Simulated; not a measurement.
**ZrSe3: pressure against volume**

Reference cell: a structure deposited in the COD whose atoms were relaxed with PBE, the cell held.

Space group P2_1/m (No. 11); a = 5.4100, b = 3.7700, c = 9.4500 Å, β = 97.50°.

```csv
site,Wyckoff,site symmetry,x,y,z
Zr,2e,m,0.7143,0.2500,0.3423
Se3,2e,m,0.8894,0.7500,0.1666
Se5,2e,m,0.4515,0.7500,0.1737
Se7,2e,m,0.7631,0.7500,0.5551
```

One atom of each set is listed.

Level of theory: DFT, PBE, plane waves and PAW, scalar-relativistic, 420 eV cutoff, Γ-centred 8×12×5 k-points, Fermi–Dirac smearing 0.02 eV.

The cell is scaled uniformly, and the ions relax again at each size.

| V/V₀ | pressure (GPa) |
| --- | --- |
| 0.96 | 3.2 |
| 0.98 | 2.5 |
| 1.00 | 1.5 |
| 1.02 | ? |
| 1.04 | 0.1 |
| 1.06 | -0.4 |

(1) Estimate the row at V/V₀ = 1.02 and the bulk modulus.

Answers

(1) pressure (GPa): 0.8. Worked: a parabola in ln(V/V₀) through the other 5 rows gives 0.8 GPa there. It crosses zero pressure at V/V₀ = 1.045, the equilibrium volume of this functional, where the bulk modulus is B = −dP/d ln V = 33 GPa. The shape of the cell is held, so in this non-cubic crystal both values are those of uniform scaling, and B is an upper bound to the hydrostatic one.

Run times: 6 timed runs behind this (inputs of 8 atoms) took 5 to 7.4 min of wall time each (median 7.1 min), on one thread of Arm Neoverse V2. Launch command: `dft run input.yaml --threads 1 --pin off --max-ram 3072MiB --backend cpu --events-out ev --progress --plain --runs-dir out`. The hosts were shared, and the program was a development build.
